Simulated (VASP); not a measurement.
# Spontaneous polarisation by Berry phases: which plane-wave cutoff (eV) is enough?

VASP 6.6.1, spontaneous polarisation by Berry phases. Wanted: polarisation against the centrosymmetric parent within 0.01 C/m²; energy over the polar cell at the parent within 0.002 eV/atom.

Each entry is the loosest tested value from which on all tighter ones lie within half of the tolerance of the tightest run of that material's series.

| Material | Functional | Polarisation against the centrosymmetric parent: plane-wave cutoff (eV) | Energy over the polar cell at the parent: plane-wave cutoff (eV) |
|---|---|---|---|
| GaN (P6_3mc) | PBE | ≤ 320 | 400 |
| AlN (P6_3mc) | PBEsol | ≤ 320 | 460 |
| GaN (P6_3mc) | PBEsol | ≤ 320 | 460 |
| SiC (P6_3mc) | PBE | ≤ 320 | 400 |
| BaTiO₃ (P4mm) | PBE | ≤ 320 | 400 |
| AlN (P6_3mc) | PBE | ≤ 320 | 460 |

A ≤ means that even the loosest run tried was enough; a > means that the value before the tightest run was still off, so the need isn't settled.

In 6 of the 6 series the energy over the polar cell at the parent asks for a tighter value than the polarisation against the centrosymmetric parent.

## The tuned input of one series: GaN (P6_3mc), spontaneous polarisation by Berry phases

PBE, Berry-phase polarisation along a path; PAW potentials Ga_d, N (PBE set).

INCAR:
```
SYSTEM = GaN
PREC     = Accurate       ! precision mode
ENCUT    = 400            ! plane-wave cutoff, eV
EDIFF    = 0.001          ! SCF threshold, eV
ISMEAR   = 0              ! smearing method
SIGMA    = 0.02           ! smearing width, eV
LREAL    = .FALSE.        ! projectors in reciprocal space
LASPH    = .TRUE.         ! aspherical terms in the spheres
ALGO     = Normal         ! electronic algorithm
NELM     = 120            ! most SCF steps
LWAVE    = .FALSE.        ! write WAVECAR
LCHARG   = .FALSE.        ! write CHGCAR
GGA      = PE             ! functional
LCALCPOL = .TRUE.       
DIPOL    = 0.127 0.213 0.319
KPAR     = 1             
```

KPOINTS:
```
Automatic mesh
0
Gamma
  4 4 4
  0 0 0
```

POSCAR.step1:
```
GaN
 1.0000000000000000
     3.2182315407290973    0.0000000000000000    0.0000000000000000
    -1.6091157703645487    2.7870702694959704   -0.0000000000000000
    -0.0000000000000000    0.0000000000000000    5.2435638788696908
 Ga  N
   2   2
Direct
  0.6666666667000030  0.3333333332999970  0.4375000000000002
  0.3333333332999971  0.6666666667000031  0.9375000000000002
  0.6666666667000030  0.3333333332999970  0.9375000000000002
  0.3333333332999971  0.6666666667000031  0.4375000000000000
```

POSCAR.step2:
```
GaN
 1.0000000000000000
     3.2182315407290973    0.0000000000000000    0.0000000000000000
    -1.6091157703645487    2.7870702694959704   -0.0000000000000000
    -0.0000000000000000    0.0000000000000000    5.2435638788696908
 Ga  N
   2   2
Direct
  0.6666666667000030  0.3333333332999970  0.4683225882430566
  0.3333333332999971  0.6666666667000031  0.9683225882430567
  0.6666666667000030  0.3333333332999970  0.9066774117569436
  0.3333333332999971  0.6666666667000031  0.4066774117569435
```

POSCAR.step3:
```
GaN
 1.0000000000000000
     3.2182315407290973    0.0000000000000000    0.0000000000000000
    -1.6091157703645487    2.7870702694959704   -0.0000000000000000
    -0.0000000000000000    0.0000000000000000    5.2435638788696908
 Ga  N
   2   2
Direct
  0.6666666667000030  0.3333333332999970  0.4991451764861131
  0.3333333332999971  0.6666666667000031  0.9991451764861131
  0.6666666667000030  0.3333333332999970  0.8758548235138871
  0.3333333332999971  0.6666666667000031  0.3758548235138869
```

Commands (each step's output is kept before the next begins):
```
cat potpaw_PBE.64/Ga_d/POTCAR potpaw_PBE.64/N/POTCAR > POTCAR
cp POSCAR.step1 POSCAR
mpirun -np 4 vasp_std > vasp.out
rm WAVECAR CHG
cp POSCAR.step2 POSCAR
mpirun -np 4 vasp_std > vasp.out
rm WAVECAR CHG
cp POSCAR.step3 POSCAR
mpirun -np 4 vasp_std > vasp.out
```

Wall times: PBE relaxation (4 runs, 4 to 5 atoms), 16 to 60 min each; PBEsol relaxation (2 runs, 4 atoms), 16 to 22 min each. They ran on 4 MPI ranks of various Intel Xeon processors. This isn't a like-for-like benchmark. The hosts were shared with other jobs, which can slow a run.
